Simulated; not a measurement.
## AgI: single point with PBEsol

AgI:

```
CELL_PARAMETERS angstrom
0.00000 3.08450 3.08450
3.08450 0.00000 3.08450
3.08450 3.08450 0.00000
ATOMIC_POSITIONS crystal
I 0.50000 0.50000 0.50000
Ag 0.00000 0.00000 0.00000
```

Measurements of this composition are mostly on another form, of space group No. 229.

```json
{"Program": "unnamed code", "Task": "single point", "Functional": "PBEsol", "Potentials or basis": "all-electron LAPW, scalar-relativistic", "Cutoff": "196 eV (chosen from the basis error)", "Basis error allowed": "0.001 eV/atom", "k mesh": "8 × 8 × 8", "Occupations": "gaussian, width 0.05 eV", "Spin": "no spin polarisation"}
```

| Item | Value |
| --- | --- |
| Pressure | -3.3 GPa |
| Band gap on the k mesh | 0.63 eV, indirect (least direct gap 2.13 eV) |

Levels at points of the mesh, in eV from the valence-band top:
```tsv
k point	band 20	band 21	band 22	band 23	band 24	band 25
(0.00, 0.00, 0.00)	-1.29	-1.29	-1.29	0.84	8.14	8.14
(0.00, 0.00, -0.50)	-2.55	0.00	0.00	3.28	5.32	5.32
(0.00, -0.50, -0.50)	-2.64	-2.34	-2.34	0.63	5.54	9.05
```

Run time: 7.8 s on 1 thread of Arm Neoverse V2, on a shared host, peak memory 0.29 GiB.

Caveat: spin-orbit coupling is left out, which moves the levels of the heavy elements. A k mesh can miss the band edges.
